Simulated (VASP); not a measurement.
# AgBr (Fm-3m) in VASP: a series of runs

Runs on AgBr. Level: PBE. Tasks: single point, relaxation of cell and atoms.

All numbers are computed with VASP 6.6.1; they aren't measurements. Logs are shortened: lines on timing, memory, paths and dates and some standing lists are left out, and cuts for length are marked.

## Step 1: Starting point

It takes space group Fm-3m (No. 225, cubic). The conventional cell has a = 5.842 Å, b = 5.842 Å, c = 5.842 Å, α = 90.00°, β = 90.00°, γ = 90.00°. Ag (site symmetry m-3m) is surrounded by 6 Br at 2.92 Å. Br (site symmetry m-3m) has 6 Ag at 2.92 Å as nearest neighbours.

The cell is a database's computed one.

## Step 2: Single point, PBE

Input file INCAR:

```
SYSTEM = AgBr
ALGO     = Normal         ! electronic algorithm
EDIFF    = 1E-7           ! SCF threshold, eV
ENCUT    = 520            ! plane-wave cutoff, eV
GGA      = PE             ! functional
ISIF     = 2              ! what is computed and relaxed
ISMEAR   = -1             ! smearing method
LASPH    = .TRUE.         ! aspherical terms in the spheres
LCHARG   = .FALSE.        ! write CHGCAR
LREAL    = .FALSE.        ! projectors in reciprocal space
LWAVE    = .FALSE.        ! write WAVECAR
NBANDS   = 16             ! bands
NELM     = 80             ! most SCF steps
PREC     = Accurate       ! precision mode
SIGMA    = 0.01           ! smearing width, eV
```

Input file KPOINTS:

```
k-points
0
G
  8 8 8
  0 0 0
```

Input file POSCAR:

```
AgBr
1.0
    0.0000000000      2.9208002229      2.9208002229
    2.9208002229      0.0000000000      2.9208002229
    2.9208002229      2.9208002229      0.0000000000
Ag Br
1 1
Direct
    0.0000000000      0.0000000000      0.0000000000
    0.5000000000      0.5000000000      0.5000000000
```

Potentials or basis: VASP PAW PBE potentials, release 64 (Ag, Br).

On the command line:

```sh
> cat potpaw_PBE.64/Ag/POTCAR potpaw_PBE.64/Br/POTCAR > POTCAR
> mpirun -np 1 vasp_std > vasp.out
```

OUTCAR:

```text
SYSTEM = AgBr
   EDIFF = 1E-7
   ENCUT = 520
   GGA = PE
   ISIF = 2
   ISMEAR = -1
   LASPH = .TRUE.
   LREAL = .FALSE.
   NELM = 80
   PREC = Accurate

 ion  position               nearest neighbor table
   1  0.000  0.000  0.000-   2 2.92   2 2.92   2 2.92   2 2.92   2 2.92   2 2.92
   2  0.500  0.500  0.500-   1 2.92   1 2.92   1 2.92   1 2.92   1 2.92   1 2.92

  LATTYP: Found a face centered cubic cell.
 ALAT       =     5.8416004458

  Lattice vectors:

 A1 = (   0.0000000000,   2.9208002229,   2.9208002229)
 A2 = (   2.9208002229,   0.0000000000,   2.9208002229)
 A3 = (   2.9208002229,   2.9208002229,   0.0000000000)

Analysis of symmetry for initial positions (statically):
=====================================================================
 Subroutine PRICEL returns:
 Original cell was already a primitive cell.

 Routine SETGRP: Setting up the symmetry group for a
 face centered cubic supercell.

 Subroutine GETGRP returns: Found 48 space group operations
 (whereof 48 operations were pure point group operations)
 out of a pool of 48 trial point group operations.

The static configuration has the point symmetry O_h .

Analysis of symmetry for dynamics (positions and initial velocities):
=====================================================================
 Subroutine PRICEL returns:
 Original cell was already a primitive cell.

 Routine SETGRP: Setting up the symmetry group for a
 face centered cubic supercell.

 Subroutine GETGRP returns: Found 48 space group operations
 (whereof 48 operations were pure point group operations)
 out of a pool of 48 trial point group operations.

The dynamic configuration has the point symmetry O_h .

 Subroutine INISYM returns: Found 48 space group operations
 (whereof 48 operations are pure point group operations),
 and found     1 'primitive' translations

----------------------------------------------------------------------------------------

                                     Primitive cell

  volume of cell :      49.8351

  direct lattice vectors                    reciprocal lattice vectors
     0.000000000  2.920800223  2.920800223    -0.171185963  0.171185963  0.171185963
     2.920800223  0.000000000  2.920800223     0.171185963 -0.171185963  0.171185963
     2.920800223  2.920800223  0.000000000     0.171185963  0.171185963 -0.171185963

  length of vectors
     4.130635288  4.130635288  4.130635288     0.296502786  0.296502786  0.296502786

  position of ions in fractional coordinates (direct lattice)
     0.000000000  0.000000000  0.000000000
     0.500000000  0.500000000  0.500000000

  ion indices of the primitive-cell ions
   primitive index   ion index
                 1           1
[... 71 lines left out ...]
   ENCUT  =  520.0 eV  38.22 Ry    6.18 a.u.   7.68  7.68  7.68*2*pi/ulx,y,z
   NELM   =     80;   NELMIN=  2; NELMDL= -5     # of ELM steps
   EDIFF  = 0.1E-06   stopping-criterion for ELM
   LREAL  =      F    real-space projection
   EDIFFG = 0.1E-05   stopping-criterion for IOM
   NSW    =      0    number of steps for IOM
   IBRION =     -1    ionic relax: 0-MD 1-quasi-New 2-CG
   NFREE  =      0    steps in history (QN), initial steepest desc. (CG)
   ISIF   =      2    stress and relaxation
   ISYM   =      2    0-nonsym 1-usesym 2-fastsym
   POTIM  = 0.5000    time-step for ionic-motion
   TEBEG  =    0.0;   TEEND  =   0.0 temperature during run
   PSTRESS=    0.0 pullay stress
   NELECT =      18.0000    total number of electrons
   NUPDOWN=      -1.0000    fix difference up-down
   EMIN   =  10.00;   EMAX   =-10.00  energy-range for DOS
   EFERMI =   0.00;   METHOD = LEGACY
   ISMEAR =    -1;   SIGMA  =   0.01  broadening in eV -4-tet -1-fermi 0-gaus
   EFERMI_NEDOS =   21; number of points for ismear=-14 and -15
   IALGO  =     38    algorithm
   IMIX   =      4    mixing-type and parameters
     AMIX     =   0.40;   BMIX     =  1.00
     AMIX_MAG =   1.60;   BMIX_MAG =  1.00
  volume/ion in A,a.u.               =      24.92       168.15
  Fermi-wavevector in a.u.,A,eV,Ry     =   1.165880  2.203194 18.494072  1.359276
  Thomas-Fermi vector in A             =   2.302400
   LORBIT       =      0    0 simple, 1 ext, 2 COOP (PROOUT), +10 PAW based schemes
   GGA     = PE    functional components
   LHFCALC =     F    Hartree Fock is set to
   AEXX    =    0.0000 exact exchange contribution
   IVDW    =     0    specifies the selected vdW correction
   LEPSILON=     F    determine dielectric tensor
   LRPA    =     F    only Hartree local field effects (RPA)
 non-spin polarized calculation
  energy-cutoff  :      520.00
  volume of cell :       49.84
 maximum number of plane-waves:      1363
   NGX = 15   NGY = 15   NGZ = 15

 number of electron      17.9999999 magnetization

 Free energy of the ion-electron system (eV)
  ---------------------------------------------------
  ext. energy  EPLUGINS =         0.00000000
  ---------------------------------------------------
  free energy    TOTEN  =        -5.00020835 eV

  energy without entropy =       -5.00020835  energy(sigma->0) =       -5.00020835

 E-fermi :   3.2104     XC(G=0):  -9.5946

 val. band max:        2.9936733415   @ k =   0.5000   0.0000   0.0000
 cond. band min:       3.6812066487   @ k =   0.0000   0.0000   0.0000
 fundamental gap:      0.6875333072
 Fermi energy:         3.2103891605

 k-point     1 :       0.0000    0.0000    0.0000
  band No.  band energies     occupation
      1     -11.7590      2.00000
      2       0.4085      2.00000
      3       0.4085      2.00000
      4       0.4089      2.00000
      5       0.4089      2.00000
      6       0.4089      2.00000
[... 433 lines left out ...]
      3      -0.7607      2.00000
      4      -0.7432      2.00000
      5       0.6329      2.00000
      6       0.6838      2.00000
[... 8 lines left out ...]
     15      15.4292      0.00000
     16      17.1553      0.00000

 [... further k-points ...]
[... 5 lines left out ...]
  --------------------------------------------------------------------------------------
  -------------------------------------------------------------------------------------
  Total       -0.0196359     -0.0196359     -0.0196359      0.0000000      0.0000000     -0.0000000
  in kB       -0.6312847     -0.6312847     -0.6312847      0.0000000      0.0000000     -0.0000000
  external PRESSURE =      -0.6312847 kB  Pullay stress =       0.0000000 kB

 VOLUME and BASIS-vectors are now :
 -----------------------------------------------------------------------------
  energy-cutoff  :      520.00
  volume of cell :       49.84
      direct lattice vectors                 reciprocal lattice vectors
     0.000000000  2.920800223  2.920800223    -0.171185963  0.171185963  0.171185963
     2.920800223  0.000000000  2.920800223     0.171185963 -0.171185963  0.171185963
     2.920800223  2.920800223  0.000000000     0.171185963  0.171185963 -0.171185963

 POSITION                                       TOTAL-FORCE (eV/Angst)
 -----------------------------------------------------------------------------------
      0.00000      0.00000      0.00000         0.000000      0.000000     -0.000000
      2.92080      2.92080      2.92080        -0.000000     -0.000000      0.000000
 -----------------------------------------------------------------------------------
    total drift:                                0.000000     -0.000000     -0.000000

  FREE ENERGIE OF THE ION-ELECTRON SYSTEM (eV)
  ---------------------------------------------------
  free  energy   TOTEN  =        -5.0002083524 eV

  energy  without entropy=       -5.0002083524  energy(sigma->0) =       -5.00020835
```

OSZICAR:

```text
N       E                     dE             d eps       ncg     rms          rms(c)
DAV:   1     0.981318119349E+02    0.98132E+02   -0.82647E+03   944   0.990E+02
DAV:   2    -0.152094516898E+01   -0.99653E+02   -0.91376E+02  1136   0.213E+02
DAV:   3    -0.510164538823E+01   -0.35807E+01   -0.35733E+01  1112   0.421E+01
DAV:   4    -0.512195129529E+01   -0.20306E-01   -0.20305E-01  1184   0.344E+00
DAV:   5    -0.512215537501E+01   -0.20408E-03   -0.20408E-03  1136   0.332E-01    0.516E+00
DAV:   6    -0.500441826160E+01    0.11774E+00   -0.17940E-01  1136   0.597E+00    0.342E+00
DAV:   7    -0.500004472469E+01    0.43735E-02   -0.62326E-02  1048   0.165E+00    0.147E+00
DAV:   8    -0.500012323944E+01   -0.78515E-04   -0.43285E-03  1104   0.657E-01    0.259E-01
DAV:   9    -0.500017541793E+01   -0.52178E-04   -0.49811E-04  1136   0.247E-01    0.353E-02
DAV:  10    -0.500020211094E+01   -0.26693E-04   -0.44969E-05  1192   0.861E-02    0.220E-02
DAV:  11    -0.500020860895E+01   -0.64980E-05   -0.14082E-05  1048   0.297E-02    0.624E-03
DAV:  12    -0.500020839963E+01    0.20932E-06   -0.11448E-06  1144   0.942E-03    0.226E-03
DAV:  13    -0.500020835241E+01    0.47221E-07   -0.17626E-07  1064   0.359E-03
   1 F= -.50002084E+01 E0= -.50002084E+01  d E =-.285577E-11
```

stdout:

```text
POSCAR found type information on POSCAR AgBr
 POSCAR found :  2 types and       2 ions
 scaLAPACK will be used
 LDA part: xc-table for (Slater+PW92), standard interpolation
 POSCAR, INCAR and KPOINTS ok, starting setup
 FFT: planning ... GRIDC
 FFT: planning ... GRID_SOFT
 FFT: planning ... GRID
 WAVECAR not read
 entering main loop
```

Wall time 26 s (1 thread of Intel Xeon Platinum 8488C (Sapphire Rapids), shared host); peak memory 0.17 GiB.

What came out:

| Property | Result |
| --- | --- |
| Free energy | -5.0002 eV |
| Pressure | -0.1 GPa |
| Band gap on the k mesh | 0.69 eV, indirect (least direct gap 2.44 eV) |

A k mesh can miss the band edges. PBE gaps usually lie below the measured ones, often by a third to a half.

## Step 3: Relaxation of cell and atoms, PBE

This run uses another cell than the first one, of 24.19 Å³/atom, 0.971 times its volume.

Input file INCAR:

```
ALGO = Normal ; EDIFF = 1E-6
EDIFFG = -0.01 ; ENCUT = 600
GGA = PE ; IBRION = 2
ISIF = 3 ; ISMEAR = -1
LASPH = True ; LCHARG = False
LREAL = False ; LWAVE = False
NELM = 100 ; NSW = 80
PREC = Accurate ; SIGMA = 0.01
```

Input file KPOINTS:

```
k-points
0
Gamma
  8 8 8
```

Input file POSCAR:

```
AgBr
1.0
    0.0000000000      2.8921695000      2.8921695000
    2.8921695000      0.0000000000      2.8921695000
    2.8921695000      2.8921695000      0.0000000000
Ag Br
1 1
Direct
    0.0000000000      0.0000000000      0.0000000000
    0.5000000000      0.5000000000      0.5000000000
```

Potentials or basis: VASP PAW PBE potentials, release 64 (Ag, Br).

On the command line:

```sh
> cat potpaw_PBE.64/Ag/POTCAR potpaw_PBE.64/Br/POTCAR > POTCAR
> mpirun -np 1 vasp_std > vasp.out
```

Run time: 58 s. Hardware: 1 thread of Intel Xeon Platinum 8488C (Sapphire Rapids), shared host; peak memory 0.21 GiB.

The run converged. Its results:

```
Free energy                            : -4.9996 eV
Relaxed volume                         : 24.88 Å³/atom
Relaxed cell                           : a = 4.128 Å, b = 4.128 Å, c = 4.128 Å, α = 60.00°, β = 60.00°, γ = 60.00°
Space group after relaxing (to 0.05 Å) : Fm-3m (No. 225)
Energy gained by relaxing              : 2.4 meV/atom
Ionic steps                            : 3
Pressure after relaxing                : 0.0 GPa
Band gap on the k mesh                 : 0.69 eV, indirect (least direct gap 2.44 eV)
```

The path:
```tsv
step	energy change (eV)	largest force (eV/Å)	pressure (GPa)	volume (Å³)
1	0.0000	0.0000	1.17	48.38
2	-0.0048	0.0000	0.09	49.64
3	-0.0048	0.0000	-0.02	49.76
```

Final structure:
```xyz
2
Lattice="0.0000 2.9193 2.9193 2.9193 0.0000 2.9193 2.9193 2.9193 0.0000" Properties=species:S:1:pos:R:3 pbc="T T T"
Ag    0.0000    0.0000    0.0000
Br    2.9193    2.9193    2.9193
```

Levels at points of the mesh, in eV from the valence-band top:
| k point | band 6 | band 7 | band 8 | band 9 | band 10 | band 11 | band 12 | band 13 |
| --- | --- | --- | --- | --- | --- | --- | --- | --- |
| (0.00, 0.00, 0.00) | -2.59 | -1.75 | -1.75 | -1.75 | 0.69 | 9.93 | 9.93 | 9.93 |
| (0.50, 0.00, 0.00) | -2.32 | -2.00 | 0.00 | 0.00 | 3.88 | 6.30 | 6.86 | 6.86 |
| (0.50, 0.50, 0.00) | -2.45 | -2.23 | -2.23 | -2.16 | 1.71 | 7.15 | 8.86 | 10.80 |

A k mesh can miss the band edges.
